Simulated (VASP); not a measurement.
Set up this calculation in VASP 6.6.1, as the native input.

* Task: dielectric tensor
* Functional: PBE
* Potentials or basis: VASP PAW PBE potentials, release 64 (Se, Ga_d)
* Cutoff: 520 eV
* k mesh: 8 × 8 × 2
* Occupations: gaussian, width 0.02 eV
* Spin: no spin polarisation
* Ladder: gaps
* Further INCAR settings: ALGO = Fast; EDIFF = 1e-08

The structure of GaSe lies in POSCAR:

```
GaSe
1.0
    3.7420000000      0.0000000000      0.0000000000
   -1.8710000000      3.2406670610      0.0000000000
    0.0000000000      0.0000000000     15.9190000000
Se Ga
4 4
Direct
    0.6666666667      0.3333333333      0.4000000000
    0.3333333333      0.6666666667      0.9000000000
    0.6666666667      0.3333333333      0.1000000000
    0.3333333333      0.6666666667      0.6000000000
    0.6666666667      0.3333333333      0.8230000000
    0.3333333333      0.6666666667      0.3230000000
    0.6666666667      0.3333333333      0.6770000000
    0.3333333333      0.6666666667      0.1770000000
```

One way to write it, as run:

INCAR

```
SYSTEM = GaSe
PREC     = Accurate       ! precision mode
ENCUT    = 520            ! plane-wave cutoff, eV
EDIFF    = 1E-8           ! SCF threshold, eV
ISMEAR   = 0              ! smearing method
SIGMA    = 0.02           ! smearing width, eV
LREAL    = .False.        ! projectors in reciprocal space
LASPH    = .True.         ! aspherical terms in the spheres
NELM     = 100            ! most SCF steps
ALGO     = Fast           ! electronic algorithm
ISIF     = 2              ! what is computed and relaxed
LWAVE    = .False.        ! write WAVECAR
LCHARG   = .False.        ! write CHGCAR
GGA      = PE             ! functional
LEPSILON = .True.         ! dielectric tensor by DFPT
KPAR     = 4
```

KPOINTS

```
Automatic mesh
0
Gamma
  8 8 2
  0 0 0
```

Potentials or basis: VASP PAW PBE potentials, release 64 (Se, Ga_d).

Command:

```sh
$ cat potpaw_PBE.64/Se/POTCAR potpaw_PBE.64/Ga_d/POTCAR > POTCAR
$ mpirun -np 4 vasp_std > vasp.out
```

It gave:

```yaml
Band_gap_on_the_k_mesh: 1.20 eV, direct
Electronic_dielectric_tensor_diagonal: 8.62, 8.62, 6.91
Born_charges_mean_of_the_diagonal: Se -1.76; Ga +1.76 e
```

Wall time 14 min on 4 MPI ranks on Intel(R) Xeon(R) Platinum 8488C (Sapphire Rapids) (shared host), peak memory 0.92 GiB a rank.
